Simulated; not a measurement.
The system is SiO2 (Cristobalite).

```xyz
12
Lattice="4.9820 0.0000 0.0000 0.0000 4.9820 0.0000 0.0000 0.0000 6.9630" Properties=species:S:1:pos:R:3 pbc="T T T"
Si    3.9805    1.0015    5.2222
Si    3.4925    3.4925    3.4815
Si    1.0015    3.9805    1.7408
Si    1.4895    1.4895    0.0000
O     0.5155    1.1951    5.7227
O     1.2959    3.0065    0.5004
O     4.4665    3.7869    2.2412
O     3.6861    1.9755    3.9819
O     3.0065    1.2959    6.4626
O     3.7869    4.4665    4.7218
O     1.9755    3.6861    2.9811
O     1.1951    0.5155    1.2403
```

```yaml
Program: an electronic-structure code
Task: relaxation of cell and atoms
Functional: r2SCAN
Dispersion: D3(BJ)
Potentials_or_basis: built-in PAW
Cutoff: "500 eV (not typed: the program's choice for these potentials)"
k_mesh: 6 × 6 × 4
Occupations: fermi-dirac, width 0.05 eV
Spin: no spin polarisation
```

At the start: volume 14.40 Å³/atom.

Task: Where does the relaxation end?

Result: It ends after 7 steps and the volume is 13.60 Å³/atom (-5.5 %); space group P4_12_12 (No. 92, to 0.05 Å).

Step by step:
```
step  energy change (eV)  largest force (eV/Å)  volume (Å³)
   1              0.0000                0.1841       172.82
   2             -0.0061                0.1435       172.77
   3             -0.0203                0.1193       171.02
   4             -0.0404                0.0374       165.15
   5             -0.0422                0.0351       163.45
   6             -0.0425                0.0005       163.24
   7             -0.0382                0.0006       163.24
```

Final structure:
```yaml
crystal:
  lattice:
    - [4.90992, 0.00000, 0.00000]
    - [0.00000, 4.90992, 0.00000]
    - [0.00000, 0.00000, 6.77135]
  atoms:
    - { symbol: Si, position: [0.81018, 0.18982, 0.75000] }
    - { symbol: Si, position: [0.68982, 0.68982, 0.50000] }
    - { symbol: Si, position: [0.18982, 0.81018, 0.25000] }
    - { symbol: Si, position: [0.31018, 0.31018, 0.00000] }
    - { symbol: O, position: [0.12429, 0.23496, 0.81116] }
    - { symbol: O, position: [0.26504, 0.62429, 0.06116] }
    - { symbol: O, position: [0.87571, 0.76504, 0.31116] }
    - { symbol: O, position: [0.73496, 0.37571, 0.56116] }
    - { symbol: O, position: [0.62429, 0.26504, 0.93884] }
    - { symbol: O, position: [0.76504, 0.87571, 0.68884] }
    - { symbol: O, position: [0.37571, 0.73496, 0.43884] }
    - { symbol: O, position: [0.23496, 0.12429, 0.18884] }
```

Caveat: the plane-wave basis is chosen anew once the cell has moved, so the energies of steps on either side of that aren't comparable; the PAW data sets come from PBE, with cores solved anew for the run's functional, which leaves a small shift of forces and pressure; the dispersion damping was fitted for another functional or another form of the correction.

The r2SCAN+D3(BJ) cell relaxation behind this (12 atoms in its input) needed 91 s of wall time on 4 threads of Arm Neoverse V1, with a peak memory of 0.87 GiB. Command: `dft run input.yaml --threads 4 --pin off --max-ram 11264MiB --backend cpu --events-out ev --progress --plain --runs-dir out`. The host was shared, and the program was a development build.
